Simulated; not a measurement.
## InRh: strain energy, fitted

InRh, Pm-3m, a = 3.204 Å. The structure is a COD entry; whether it is the stable form wasn't checked. The program: r2SCAN, PAW, 500 eV, Γ-centred 14×14×14 mesh on 2 atoms, Gaussian smearing 0.10 eV; no spin polarisation. Series: equal strain along all axes, cell held, atoms fixed by symmetry; x is the strain in per cent. y is the free energy over the unstrained cell, V0 = 16.449 Å³/atom.

```
x (%) y (meV/atom)
 -6.0             ?
 -4.0        148.52
 -2.0         34.08
  0.0          0.00
  2.0         29.27
  4.0        107.88
  6.0        224.21
```

Problem. Fit y = c2 x² + c3 x³ to the other rows, turn c2 into a modulus, and predict the missing energy.

Solution. Least squares on the rows shown. y = 8.0400 x² − 0.30430 x³. In eV per unit strain² c2 is 80.40; the stiffness is B for this strain (E = 9/2 B V0 ε², shape held): 2 × 80.40 × 160.2 / (9 × 16.449) = 174 GPa. At x = -6.0 the fit asked for gives 355.17 meV/atom. The run gave 364.04 meV/atom, so the fit is 8.87 meV/atom too low, 2.4 % of the span of the series, against an rms of 0.71 meV/atom on the fitted rows. The row lies outside the fitted range. With a term in x⁴ added, a fit to the same known rows predicts 361.38 meV/atom, so most of the miss is curvature that the known rows already hold.

Time and hardware: 7 of the runs behind this (r2SCAN single point; inputs of 2 atoms) took 4.4 to 7.3 s of wall time each (median 4.5 s), on one thread (processor not recorded). The program was a development build.
